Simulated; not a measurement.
## CaB2H10N2: a ladder of calculations

Cell of run 1: a Materials Project structure (computed, not necessarily an observed phase), taken as it stands.

Space group C2 (No. 5); a = 9.0599, b = 4.4725, c = 6.3537 Å, β = 93.43°.

| site | Wyckoff | site symmetry | x | y | z |
| --- | --- | --- | --- | --- | --- |
| Ca | 2a | 2 | 0.5000 | 0.9359 | 0.0000 |
| B | 4c | 1 | 0.1671 | 0.9685 | 0.2101 |
| H4 | 4c | 1 | 0.3618 | 0.9373 | 0.4177 |
| H6 | 4c | 1 | 0.6552 | 0.2648 | 0.6880 |
| H8 | 4c | 1 | 0.5727 | 0.6215 | 0.2952 |
| H10 | 4c | 1 | 0.3587 | 0.2077 | 0.7442 |
| H12 | 4c | 1 | 0.1446 | 0.9943 | 0.0152 |
| N | 4c | 1 | 0.3294 | 0.0429 | 0.2796 |

One atom of each set is listed; the run and its k-mesh use a cell of 15 atoms with edges of 5.05, 5.05, 6.35 Å.

All runs are DFT with the program (plane waves and PAW, scalar-relativistic unless spin–orbit coupling is named, Γ-centred meshes, Fermi–Dirac smearing where given) in this cell.

Run 1: PBE, atoms as given; 420 eV, 8×8×5 k-points, smearing 0.05 eV.
Run 2: r2SCAN, atoms as given; 500 eV, 8×8×5 k-points, smearing 0.05 eV.
Run 3: PBE, atoms as given; 550 eV, 8×8×5 k-points, smearing 0.05 eV.

| run | Ca V_zz (η) | H4 V_zz (η) | N V_zz (η) |
| --- | --- | --- | --- |
| 1 | -5.45 (0.13) | 3.55 (0.10) | -6.94 (0.34) |
| 2 | ? | ? | ? |
| 3 | -5.44 (0.13) | 3.52 (0.10) | -6.94 (0.34) |

V_zz in 10²¹ V/m²; 3 of the 8 sets of like atoms are followed.

(1) Estimate the row of run 2.

Results:

(1) Ca: -5.38 (0.12); H4: 3.49 (0.11); N: -7.24 (0.35). It lies nearest to run 3, from whose tensors on these sites it differs by 0.32 at most (largest principal value of the difference, on N). Taken one at a time, the functional (r2SCAN with its higher cutoff) moves the tensors on these sites by up to 0.32 (largest principal value of the change, on N), the cutoff by 0.03 (H4).

In run 2 the atoms aren't at the calculated equilibrium (largest force 0.40 eV/Å).

Run times: 3 timed runs behind this (inputs of 15 atoms) needed 25 to 44 s of wall time each, on one thread of Intel Xeon 6975P-C (Granite Rapids). Launch command: `dft run input.yaml --threads 1 --pin off --max-ram 2560MiB --backend cpu --events-out ev --progress --plain --runs-dir out`. The hosts were shared, so the times are rough. The program was a development build.
